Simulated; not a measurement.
EuAl₂Ge₂: all-electron results

```
Eu Al Ge
1.0
     4.21400    0.00000    0.00000
    -2.10700    3.64943    0.00000
     0.00000    0.00000    7.32000
Eu Al Ge
1 2 2
Cartesian
  0.0000 0.0000 0.0000
  0.0000 2.4330 4.6724
  2.1070 1.2165 2.6476
  0.0000 2.4330 1.9647
  2.1070 1.2165 5.3553
```

Atoms are numbered in the order listed.

The conventional cell has a = 4.214 Å, b = 4.214 Å, c = 7.320 Å, α = 90.00°, β = 90.00°, γ = 120.00°. Eu (atom 1) is surrounded by 6 Ge at 3.13 Å and 6 Al at 3.60 Å. Around Al (atom 2) lie 4 Ge at 2.53 to 2.71 Å. Ge (atom 4) has 4 Al at 2.53 to 2.71 Å as nearest neighbours.

The structure is an experimental refinement, used without relaxation.

Where the f shell is localised, expect the real compound to differ from this run without U.

Other magnetic orders may lie lower; this is the state that the run reached.

Spin–orbit coupling is left out, though it moves levels of the heavy atoms by tenths of an eV or more.

All numbers are computed: DFT, PBE, all-electron LAPW, scalar-relativistic; DFT, PBE, PAW with the program's default frozen-core files, scalar-relativistic.

For LAPW: a Γ-centred 8×8×4 k mesh, Fermi–Dirac smearing of 0.03 eV, basis error target 1 meV/atom, spin-polarised from start moments Eu1 7 μB. PAW takes a cutoff of 420 eV at this cell. The runs share mesh, smearing and spin set-up. Values come from LAPW unless marked.

```
Band gap                                                                                                               : none at this level of theory (metallic, semimetallic, or a small gap that the functional closes)
Stress xx, yy, zz (compression positive)                                                                               : 1.25, 1.25, -2.33 GPa
Largest force                                                                                                          : 0.0132 Ry/bohr on Al2
Moment of the cell                                                                                                     : 6.91 μB
Moments in the spheres                                                                                                 : Eu1 6.82, Al2 -0.01, Ge4 -0.04 μB
Density of states at the Fermi level (0.2 eV bin)                                                                      : 1.82 states/eV per cell
Löwdin charges (with 0.11 e of the cell spilling out of the atomic basis, so their sizes and signs hang on that basis) : Eu1 0.22, Al2 0.30, Ge4 -0.36 e
Bader charges (from the PAW run)                                                                                       : Eu1 +1.25, Al2 +1.56, Ge4 -2.19 e
Volume per atom                                                                                                        : 22.51 Å³
Pressure at this cell                                                                                                  : 0.05 GPa
```

Run times: of two timed runs behind this (inputs of 5 atoms), the shorter took 39 s of wall time and the longer 1.7 min, on 2 threads (processor not recorded). The program was a development build.
